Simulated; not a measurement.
LuF3

The computed numbers are results of PBE, scalar-relativistic (no spin polarisation) in a plane-wave PAW code at 420 eV, Γ-centred 10×10×8 mesh, 0.05 eV Gaussian smearing; PAW files: the program's generated set soft_2.

```
CELL_PARAMETERS angstrom
3.92595 0.00000 0.00000
-1.96297 3.39997 0.00000
0.00000 0.00000 4.30918
ATOMIC_POSITIONS crystal
F 0.33333 0.66667 0.60474
F 0.66667 0.33333 0.39526
F 0.00000 0.00000 0.00000
Lu 0.00000 0.00000 0.50000
```

The chain of runs began from a structure of the Materials Project database, expanded in volume; all values here are this work's own. Such entries can be computed or ordered models and not known phases.

The geometry was relaxed with PBE and stays fixed; the gap of the first row includes a band path, the others are on their meshes. A negative pressure means that the level wants a smaller cell.

```csv
level,k-mesh,gap (eV),P (GPa),f electrons (Löwdin),rough cost (core-min)
PBE,10×10×8,6.74,0.0,14.00,–
r²SCAN,"10×10×8, 500 eV",7.27,-4.1,14.00,0.26
PBE with spin–orbit coupling,10×10×8,6.44,-0.1,14.00,1
PBEsol,10×10×8,6.62,-4.4,14.00,0.12
```

Task: Give the gap and the pressure for HSE06 (6×6×4).

Result: Gap 9.25 eV, pressure -2.4 GPa; cost roughly 60 core-seconds.

Task: And under LDA (10×10×8): gap, pressure?

Result: Gap 6.42 eV, pressure -9.1 GPa; cost about 7 core-seconds.

**Reading the ladder.**

To first order a pressure P at this geometry moves the equilibrium volume by ΔV/V ≈ P/B0, with B0 = 83 GPa from PBE's equation of state: r²SCAN −4.07/83.2 = −4.9 %, about 13.7 Å³/atom; PBEsol −4.45/83.2 = −5.3 %, about 13.6 Å³/atom; LDA −9.11/83.2 = −11.0 %, about 12.8 Å³/atom; HSE06 −2.39/83.2 = −2.9 %, about 14.0 Å³/atom (from 14.38). These are estimates, not relaxations, and those over 6 % overshoot where the cell shrinks, since it stiffens.

The pressures rise from LDA over PBEsol to PBE. The gradient terms favour an uneven density and so weaken the binding; PBEsol's are smaller than PBE's, and LDA has none.

Spin–orbit coupling narrows the gap on the mesh by 0.33 eV: it mixes and splits the levels near the band edges, and the outer parts move into the gap.

HSE06 widens the gap from 6.77 to 9.25 eV (meshes differ): its quarter of short-range exact exchange removes part of the self-interaction that holds occupied states too high in PBE.

Kohn–Sham gaps of semilocal functionals lie under measured ones, often by a third or more.

The hybrid's mesh is coarser. The hybrid's pressure is less tightly converged. Pressures are a third of the stress tensor's trace; costs are rough, on shared cores (Intel(R) Xeon(R) Platinum 8488C (Sapphire Rapids)).
